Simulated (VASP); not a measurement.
A run of VASP 6.6.1 is set up as follows.

INCAR

```
SYSTEM = CuPd
PREC = Accurate
ENCUT = 520
EDIFF = 1E-6
ISMEAR = 0
SIGMA = 0.1
LREAL = .FALSE.
LASPH = .TRUE.
NELM = 100
ALGO = Fast
ISIF = 2
LWAVE = .FALSE.
LCHARG = .TRUE.
GGA = PS
LELF = .TRUE.
LVHAR = .TRUE.
NBANDS = 18
```

Contents of KPOINTS:

```
regular mesh
0
G
  18 18 18
  0 0 0
```

POSCAR

```
CuPd
1.0
    1.3414255159      0.7744723827      4.2062366932
   -1.3414255159      0.7744723827      4.2062366932
    0.0000000000     -1.5489447654      4.2062366932
Cu Pd
1 1
Direct
    0.0000000000      0.0000000000      0.0000000000
    0.5000000000      0.5000000000      0.5000000000
```

Potentials or basis: VASP PAW PBE potentials, release 64 (Cu, Pd).

Run with:

```console
$ cat potpaw_PBE.64/Cu/POTCAR potpaw_PBE.64/Pd/POTCAR > POTCAR
$ mpirun -np 1 vasp_std > vasp.out
```

(1) Predict the pressure.

(2) What does it give for the band gap on the k mesh?

Answers

(1) 0.4 GPa.

(2) none (metal or under the smearing width).

Caveat: the PAW data sets were made with another functional, which shifts forces and pressure a little.

Cost: the PBEsol single point behind this (2 atoms in its input) needed 11 min (wall time) on one MPI rank of Intel Xeon Platinum 8488C (Sapphire Rapids). The host was shared with other jobs.
